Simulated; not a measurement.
Input, command and steps of a relaxation.

```yaml
crystal:
  lattice:
    - [-1.8936008946, 1.8936008946, 4.9124889716]
    - [1.8936008946, -1.8936008946, 4.9124889716]
    - [1.8936008946, 1.8936008946, -4.9124889716]
  atoms:
    - { symbol: Ca, position: [0.0, 0.0, 0.0] }
    - { symbol: Fe, position: [0.75, 0.25, 0.5] }
    - { symbol: Fe, position: [0.25, 0.75, 0.5] }
    - { symbol: P, position: [0.3593054875, 0.3593054875, 0.0] }
    - { symbol: P, position: [0.6406945125, 0.6406945125, 0.0] }
basis:
  ecutwfc: 420
kpoints:
  mp_grid: { grid: [14, 14, 14] }
hamiltonian:
  xc: pbe
scf:
  occupations: { method: gaussian, width: 0.1 }
output:
  forces: true
  stress: true
  eigenvalues: true
  write_density: true
  write_potential: true
  elf: true
  volumetric_format: npy
relax:
  adjacent_minimum: "off"
  f_tol: 0.01
  max_steps: 30
  cell: { stress_tol: 0.1, fix: [volume] }
```

```bash
dft run input.yaml --threads 2 --pin off --max-ram 5120MiB --backend cpu --events-out ev --progress --plain --runs-dir out
```

All numbers below come from DFT PBE, scalar-relativistic, plane waves, PAW.

The volume is held at 0.97 times that of the relaxed cell.

Of 4 frames 3 are shown, positions in Å and forces in eV/Å; the SCF threshold varies from step to step. Steps run on the plane waves of an earlier cell, with a Pulay correction in the pressure. The basis is chosen afresh for the last frame, the zero of the energies, and at times for earlier ones too; energy and pressure step there, also at an unchanged geometry. Spin polarisation was left out; whether the Fe atoms would carry moments isn't shown by this run.

```xyz
5
Lattice="-1.8936 1.8936 4.9125 1.8936 -1.8936 4.9125 1.8936 1.8936 -4.9125" Properties=species:S:1:pos:R:3:forces:R:3 pbc="T T T" step=1 free_energy_over_end_meV_per_atom=2.75 pressure_GPa=4.65
Ca    0.0000    0.0000    0.0000    0.0000    0.0000    0.0000
Fe    0.0000    1.8936    2.4562    0.0000    0.0000    0.0000
Fe    1.8936    0.0000    2.4562    0.0000    0.0000    0.0000
P     0.0000    0.0000    3.5302    0.0000    0.0000    0.3348
P     0.0000    0.0000    6.2948    0.0000    0.0000   -0.3348
5
Lattice="-1.8989 1.8989 4.8854 1.8989 -1.8989 4.8854 1.8989 1.8989 -4.8854" Properties=species:S:1:pos:R:3:forces:R:3 pbc="T T T" step=2 free_energy_over_end_meV_per_atom=0.94 pressure_GPa=3.78
Ca    0.0000    0.0000    0.0000    0.0000    0.0000    0.0000
Fe    0.0000    1.8989    2.4427    0.0000    0.0000    0.0000
Fe    1.8989    0.0000    2.4427    0.0000    0.0000    0.0000
P     0.0000    0.0000    3.5218    0.0000    0.0000    0.2021
P     0.0000    0.0000    6.2489    0.0000    0.0000   -0.2021
5
Lattice="-1.9050 1.9050 4.8540 1.9050 -1.9050 4.8540 1.9050 1.9050 -4.8540" Properties=species:S:1:pos:R:3:forces:R:3 pbc="T T T" step=4 free_energy_over_end_meV_per_atom=0.00 pressure_GPa=2.65
Ca    0.0000    0.0000    0.0000    0.0000    0.0000    0.0000
Fe    0.0000    1.9050    2.4270    0.0000    0.0000    0.0000
Fe    1.9050    0.0000    2.4270    0.0000    0.0000    0.0000
P     0.0000    0.0000    3.5155    0.0000    0.0000    0.0022
P     0.0000    0.0000    6.1925    0.0000    0.0000   -0.0022
```

Time: 84 s on 2 threads of Arm Neoverse V1 (shared host), peak memory 0.71 GiB.